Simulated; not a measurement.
BaO (P6_3/mmc) from a database of computed structures at its r2SCAN geometry, in a plane-wave code. One HSE06 run serves as the base. The settings are then varied one at a time, some on purpose to values that make no sense. Doubtful ones may also carry a cap on iterations. All numbers are computed, and spin polarisation is off unless an edit sets a moment.

Base input:
```yaml
crystal:
  lattice:
    - [3.7867567966, 0.0, 0.0]
    - [-1.8933783983, 3.2794275838, 0.0]
    - [0.0, 0.0, 6.6167311954]
  atoms:
    - { symbol: Ba, position: [0.3333333333, 0.6666666667, 0.25] }
    - { symbol: Ba, position: [0.6666666667, 0.3333333333, 0.75] }
    - { symbol: O, position: [0.0, 0.0, 0.5] }
    - { symbol: O, position: [0.0, 0.0, 0.0] }
kpoints:
  mp_grid: { grid: [6, 6, 2] }
hamiltonian:
  xc: hse06
scf:
  occupations: { method: fixed }
  n_extra_bands: 5
output:
  forces: true
  stress: true
  eigenvalues: true
```

Base results:
```
Basis set: ecut = 420 eV, 1607 PW (Γ)
Symmetry: 24 space group operations
Space group: P63/mmc (ITA 194)
k-points: 14 of 72
Exchange kernel: α = 0.2500, screened, ω = 0.2079 Å⁻¹, Wigner–Seitz truncation, v(0) = 1032.4366 eV·Å³, q-mesh 6×6×2
hybrid SCF converged: 2 outer / 10 inner (+3 warm-up)
Free energy (F): -13048.129429 eV
Fermi energy:    8.068379 eV
--- Stress (GPa, compression-positive) ---
       -0.344753       0.000000       0.000000
        0.000000      -0.344753       0.000000
        0.000000       0.000000      -0.614494
  P = ⅓ Tr σ = -0.4347 GPa (-4.347 kbar)
--- Band table (eV; the first three rows and the last of 14) ---
  k-point 0: bands = […, 5.8617, 7.0358, 7.0358, 7.0805, 7.0805, 8.0684, 12.7028, 13.3023, 13.6666, 14.7861, …]
  k-point 1: bands = […, 6.8054, 6.8054, 7.0325, 7.0325, 7.0325, 7.0325, 13.5114, 13.5114, 15.1844, 15.1844, …]
  k-point 2: bands = […, 6.1796, 6.8431, 6.9296, 7.1419, 7.2464, 7.8940, 12.6025, 13.7012, 14.2013, 15.4824, …]
  k-point 13: bands = […, 6.0928, 6.0928, 7.1713, 7.1713, 8.0172, 8.0172, 14.1995, 14.1995, 14.9859, 14.9859, …]
```
The gap over this mesh is 3.806 eV.

Command: `dft run input.yaml --threads 4 --pin off --max-ram 4608MiB --backend cpu --events-out ev --progress --plain --runs-dir out`. Wall time 30 s on 4 threads of Arm Neoverse N1, on a shared host, load about 0.9 per core; peak host memory 1.3 GiB.

Q: What happens with this change?
```yaml
hamiltonian:
  xc: { exchange: pbe, correlation: pbe, exx: { coeff: 0.4, omega: 0.5 } }
```

A: That is 40 % exact exchange, screened with ω = 0.5 1/Å, against HSE06's 25 % screened at 0.208 1/Å. The mean stress moves by -0.6 GPa and the gap on the mesh by -0.165 eV (to 3.641). Totals of different functionals aren't comparable.
Lines that differ from the base's log, and the results:
```
Exchange kernel: α = 0.4000, screened, ω = 0.5000 Å⁻¹, Wigner–Seitz truncation, v(0) = 180.9512 eV·Å³, q-mesh 6×6×2
hybrid SCF converged: 2 outer / 10 inner (+3 warm-up)
Free energy (F): -13052.861764 eV
Fermi energy:    8.071869 eV
--- Stress (GPa, compression-positive) ---
       -0.893543       0.000000       0.000000
        0.000000      -0.893543       0.000000
        0.000000       0.000000      -1.292666
  P = ⅓ Tr σ = -1.0266 GPa (-10.266 kbar)
```

Q: What happens with this change?
```yaml
hamiltonian:
  xc:
    exchange: pbe
    correlation: pbe
    exx: { coeff: 0.35, omega: 0.2078 }
```

A: That is 35 % exact exchange, screened with ω = 0.2078 1/Å, against HSE06's 25 % screened at 0.208 1/Å. The mean stress moves by -0.7 GPa and the gap on the mesh by +0.545 eV (to 4.351). Totals of different functionals aren't comparable.
```
Exchange kernel: α = 0.3500, screened, ω = 0.2078 Å⁻¹, Wigner–Seitz truncation, v(0) = 1033.1027 eV·Å³, q-mesh 6×6×2
hybrid SCF converged: 2 outer / 11 inner (+3 warm-up)
Free energy (F): -13051.853233 eV
Fermi energy:    7.665924 eV
--- Stress (GPa, compression-positive) ---
       -0.982078       0.000000       0.000000
        0.000000      -0.982078       0.000000
        0.000000       0.000000      -1.298514
  P = ⅓ Tr σ = -1.0876 GPa (-10.876 kbar)
```

Q: The input is altered as follows. How does the run end?
```yaml
basis:
  xc_grid: 1
```

A: Energy, stress and gap stay within 1 meV an atom, 0.1 GPa and 0.005 eV of the base. The result hardly depends on this setting here.

Q: What happens with this change?
```yaml
hamiltonian:
  xc: cam_b3lyp
```

A: The mean stress moves by +1.6 GPa and the gap on the mesh by +3.114 eV (to 6.921). It's another functional on the same cell, so totals aren't comparable.
```
Exchange kernel: α = 0.1900 at short range, 0.6500 at long range (ω = 0.6236 Å⁻¹), several ranges, Wigner–Seitz truncation, v(0) = 7104.2020 eV·Å³, q-mesh 6×6×2
hybrid SCF converged: 3 outer / 16 inner (+4 warm-up)
Free energy (F): -13091.523478 eV
Fermi energy:    6.556496 eV
--- Stress (GPa, compression-positive) ---
        1.135294       0.000000       0.000000
        0.000000       1.135294       0.000000
        0.000000       0.000000       1.115336
  P = ⅓ Tr σ = 1.1286 GPa (11.286 kbar)
```

Spin-orbit coupling is left out.

The program warns that its thresholds are loose for a hybrid's stress.

The meshes of the hybrids are coarse, so their gaps aren't converged to the digits shown.
